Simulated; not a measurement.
ZnSe: what symmetry allows forces and stress to be

```yaml
crystal:
  lattice:
    - [3.98283, 0.00000, 0.00000]
    - [-1.99141, 3.44923, 0.00000]
    - [0.00000, 0.00000, 6.63259]
  atoms:
    - { symbol: Zn, position: [0.33333, 0.66667, 0.00459] }
    - { symbol: Zn, position: [0.66667, 0.33333, 0.50459] }
    - { symbol: Se, position: [0.33333, 0.66667, 0.38041] }
    - { symbol: Se, position: [0.66667, 0.33333, 0.88041] }
```

Level of theory: DFT PBE, scalar-relativistic, plane waves, PAW.

Plane waves to 420 eV, a k mesh through Γ of 9×9×4 on the computed 4-atom cell and Gaussian smearing (0.02 eV); no spin polarisation.

This distorted cell has space group P6_3mc, with 12 operations.

**Question.** Without a calculation: in which directions can each atom feel a force?

**Answer.** A force must be left unchanged by every operation that keeps its atom in place, so it lies in the space that those operations leave fixed. Atoms that the group maps onto each other feel forces of one size.
```
atom site symmetry operations at the site equivalent to atom allowed force (Cartesian)
 Zn1            3m.                       6                   1   along (0.00, 0.00, 1.00)
 Zn2            3m.                       6                   1   along (0.00, 0.00, 1.00)
 Se3            3m.                       6                   3   along (0.00, 0.00, 1.00)
 Se4            3m.                       6                   3   along (0.00, 0.00, 1.00)
```

That leaves 2 independent force components of 12, tied by 1 condition that the forces sum to zero, so 1 remains. A relaxation in this cell that keeps the symmetry moves the atoms in these directions alone.

**Question.** And the stress tensor?

**Answer.** It must be invariant under the point group, which leaves 2 independent components: yz, xz, xy vanish; xx = yy.

**Question.** Do the computed values obey this?

**Answer.** Yes. Forces (eV/Å):
```
Zn1  0.000  0.000  0.143
Zn2  0.000  0.000  0.143
Se3  0.000  0.000 -0.143
Se4  0.000  0.000 -0.143
```

Stress (GPa, compression positive, xx yy zz yz xz xy): 2.78 2.78 0.85 0.00 0.00 0.00. The program imposes the same operations on density, forces and stress, so this confirms the analysis and is no independent test of the calculation.

This wurtzite form isn't the usual stable structure of the compound.

Timing: the PBE single point behind this (4 atoms in its input) took 10 s of wall time on one thread (processor not recorded). Launch command: `dft run input.yaml --threads 1 --pin off --max-ram 1331MiB --backend cpu --events-out ev --progress --plain --runs-dir out`. The program was a development build.
